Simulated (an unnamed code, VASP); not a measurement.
# BaHfO3 in VASP and in the unnamed code

```xyz
5
Lattice="4.1835 0.0000 0.0000 0.0000 4.1835 0.0000 0.0000 0.0000 4.1834" Properties=species:S:1:pos:R:3 pbc="T T T"
Ba    2.0917    2.0917    4.1751
Hf    0.0000    0.0000    2.0834
O     0.0000    2.0917    2.0834
O     2.0917    0.0000    2.0834
O     0.0000    0.0000    4.1751
```

The cell comes from a database or a generator and needn't be the stable form of this composition.

Alike in both runs: functional PBE; dispersion D3(BJ); k mesh 6 × 6 × 6; occupations gaussian, width 0.02 eV; no spin polarisation.

The unnamed code relaxed the structure, and its values are those at the end. VASP's run is a single point on that final structure, the one shown.

|  | VASP | unnamed code |
| --- | --- | --- |
| version | VASP 6.6.1 | unnamed code |
| potentials or method | VASP PAW PBE potentials, release 64 (Ba_sv, Hf_pv, O) | scalar-relativistic, plane waves, PAW |
| plane-wave cutoff (eV) | 520 | 420 |
| valence electrons in the cell | 38 | 54 |

|  | VASP | unnamed code | unnamed code less VASP |
| --- | --- | --- | --- |
| gap on the k mesh at the Fermi level (eV) | 3.57 | 3.66 | +0.089 |
| least direct gap on the mesh (eV) | 3.79 | 3.77 | -0.022 |
| pressure (GPa) | -0.5 | 0.0 | +0.54 |

The two sets of potentials don't hold the same shells in valence.

Caveats: spin-orbit coupling is left out, which moves the levels of the heavy elements. A k mesh can miss the band edges.
